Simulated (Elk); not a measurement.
## Momentum density of TiH (Fm-3m)

```
Ti H
1.0
     0.00000    2.08970    2.08970
     2.08970    0.00000    2.08970
     2.08970    2.08970    0.00000
Ti H
1 1
Cartesian
  0.0000 0.0000 0.0000
  2.0897 2.0897 2.0897
```

Computed, not measured; unless marked otherwise by LDA, all-electron APW+lo in Elk 11.2.3 with local patches, scalar-relativistic. k mesh 12×12×12, Fermi-Dirac smearing of 0.054 eV, RKmax 7.5. Cell and positions are as listed in the database, not relaxed. The structure is one entry of a database and needn't be the stable phase.

The momentum density of the 13 electrons in bands (cores left out) is summed up to 8 bohr⁻¹ and integrated over planes: J(p) = ∬ ρ(p) d²p⊥, in electrons a cell per bohr⁻¹, impulse approximation, no correlation correction.

What are the directional profiles (Cartesian directions)?

| p (bohr⁻¹) | J[100] | J[110] | J[111] |
| --- | --- | --- | --- |
| 0.00 | 4.888 | 5.093 | 5.289 |
| 0.25 | 4.945 | 5.006 | 4.998 |
| 0.50 | 4.464 | 4.393 | 4.369 |
| 0.75 | 3.563 | 3.665 | 3.577 |
| 1.00 | 2.748 | 2.561 | 2.747 |
| 1.25 | 1.958 | 1.828 | 1.832 |
| 1.50 | 1.321 | 1.396 | 1.327 |
| 1.75 | 0.963 | 0.974 | 0.961 |
| 2.00 | 0.704 | 0.704 | 0.704 |
| 2.25 | 0.505 | 0.464 | 0.506 |
| 2.50 | 0.369 | 0.386 | 0.352 |
| 2.75 | 0.257 | 0.253 | 0.251 |
| 3.00 | 0.179 | 0.179 | 0.177 |
| 3.25 | 0.133 | 0.125 | 0.135 |
| 3.50 | 0.101 | 0.102 | 0.103 |
| 3.75 | 0.081 | 0.087 | 0.084 |
| 4.00 | 0.068 | 0.068 | 0.067 |

How many electrons have |p| along the first direction under 4 bohr⁻¹?

Twice the area under J[100] is 12.39 (the cutoff trims the planes, and the coarse grid in p adds an error of a per cent or so) of 13; the rest lies at higher momentum, in the tails that orthogonality to the cores and any tightly bound shells give, or beyond the cutoff.

Keep in mind: this read-out of Elk was held against a second program or published values on a few crystals only; momentum cutoff trims the tails of tight shells; anisotropy of a metal carries mesh noise.

Cost: the Elk run behind this (2 atoms in its input, one SCF iteration) took 48 s on 2 threads of AMD EPYC 7R43 (Zen 3). Launch command: `OMP_NUM_THREADS=2 elk`. The host was shared with other jobs.
